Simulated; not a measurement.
NaGdSe2: the effect of functional

The system is NaGdSe2.

```xyz
4
Lattice="2.0428 1.1794 6.7712 -2.0428 1.1794 6.7712 0.0000 -2.3588 6.7712" Properties=species:S:1:pos:R:3 pbc="T T T"
Gd    0.0000    0.0000    0.0000
Se    0.0000    0.0000    5.1895
Se    0.0000    0.0000   15.1242
Na    0.0000    0.0000   10.1569
```

The cell comes from a database or a generator and needn't be the stable form of this composition.

The cell isn't the ideal one: volume scaled by 0.94.

Alike in all runs:

```yaml
Program: an electronic-structure code
Task: single point
Potentials_or_basis: built-in PAW
k_mesh: 8 × 8 × 8
Occupations: fermi-dirac, width 0.05 eV
Spin: collinear spin, ferromagnetic start
Starting_moments: "[7.0, 0.0, 0.0, 0.0] μB"
```

```csv
functional,cutoff,gap on the mesh (eV),pressure (GPa),largest force (eV/Å)
LDA,420 eV (not typed: the program's choice for these potentials),1.22,-0.1,0.04
PBEsol,420 eV (not typed: the program's choice for these potentials),?,?,?
r2SCAN,500 eV (not typed: the program's choice for these potentials),1.81,4.0,0.36
```

Task: What does the run with functional PBEsol give?

Result: gap on the mesh 1.37 eV; pressure 1.9 GPa; largest force 0.13 eV/Å.

Caveats: spin-orbit coupling is left out, which moves the levels of the heavy elements; a cell with one magnetic atom can't hold antiferromagnetic order, which such compounds often take; without U or exact exchange the f levels are misplaced, which can shift volumes; the PAW data sets come from PBE, with cores solved anew for the run's functional, which leaves a small shift of forces and pressure; the magnetic or orbital state may not be the lowest (some runs).

A k mesh can miss the band edges.

Runs at the PBE level aren't shown here.

Wall-clock times with 4 atoms in the input: PBEsol single point, 48 s; LDA single point, 55 s; r2SCAN single point, 85 s. They ran on 2 threads of Intel Xeon at 2.5 GHz (Skylake/Cascade Lake). Launch command: `dft run input.yaml --threads 2 --pin off --max-ram 5632MiB --backend cpu --events-out ev --progress --plain --runs-dir out`. This isn't a like-for-like benchmark. The hosts were shared with other jobs. The program was a development build.
